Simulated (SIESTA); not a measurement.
# SnS under changes of volume

One of the cells (34.810 Å³/atom); the others are scaled copies at fixed shape and fractional positions:

```
Sn S
1.0
     0.00000    3.26514    3.26514
     3.26514    0.00000    3.26514
     3.26514    3.26514    0.00000
Sn S
1 1
Direct
  0.00000 0.00000 0.00000
  0.25000 0.25000 0.25000
```

Measurements of this composition are mostly on another form, of space group No. 62.

* Program: SIESTA 5.4.2
* Functional: LDA
* Potentials or basis: PseudoDojo 0.4 standard (LDA files)
* Basis: DZP (energy shift 0.003 Ry; two zetas on semicore shells)
* Grid cutoff: 500 Ry
* Energy shift: 0.003 Ry
* k mesh: 7 × 7 × 7
* Occupations: fermi-dirac, width 0.05 eV
* Spin: no spin polarisation

| volume (Å³/atom) | energy over the lowest point (meV/atom) | pressure (GPa) | gap on the mesh (eV) |
| --- | --- | --- | --- |
| 32.722 | 0.00 | 0.2 | none |
| 33.418 | 0.87 | -0.6 | 0.14 |
| 34.114 | 5.02 | -1.4 | 0.20 |
| 34.810 | 12.30 | -2.0 | 0.26 |
| 35.506 | ? | ? | ? |
| 36.203 | 35.14 | -3.2 | 0.37 |
| 36.899 | 50.26 | -3.7 | 0.42 |

What does the run at 35.506 Å³/atom give?

Energy over the lowest point 22.41 meV/atom; pressure -2.7 GPa; gap on the mesh 0.32 eV.

Worked out: A Birch-Murnaghan fit of order 3 (a polynomial in V^(-2/3)) to the other rows has its minimum at 32.90 Å³/atom with B0 = V·E''(V) = 39 GPa and B' = 2.8. It gives 22.40 meV/atom at 35.506 Å³/atom, against the run's 22.41, and -dE/dV = -2.6 GPa, against -2.7.

Energies are extrapolated to zero smearing.

Caveats: the basis of atomic orbitals isn't converged, which shifts pressures, moduli and gaps; spin-orbit coupling is left out, which moves the levels of the heavy elements (some runs); an odd mesh through Γ misses points on the zone boundary, where band edges often lie (some runs).

A gap of «none» marks a metal or a gap under the smearing width.

Cost: 7 timed runs behind this (LDA single point; inputs of 2 atoms) needed 18 to 21 s of wall time each (median 19 s), on one thread of Arm Neoverse V1. Launch command of the longest: `siesta < SnS.fdf > SnS.out 2>&1`. The hosts were shared with other jobs.
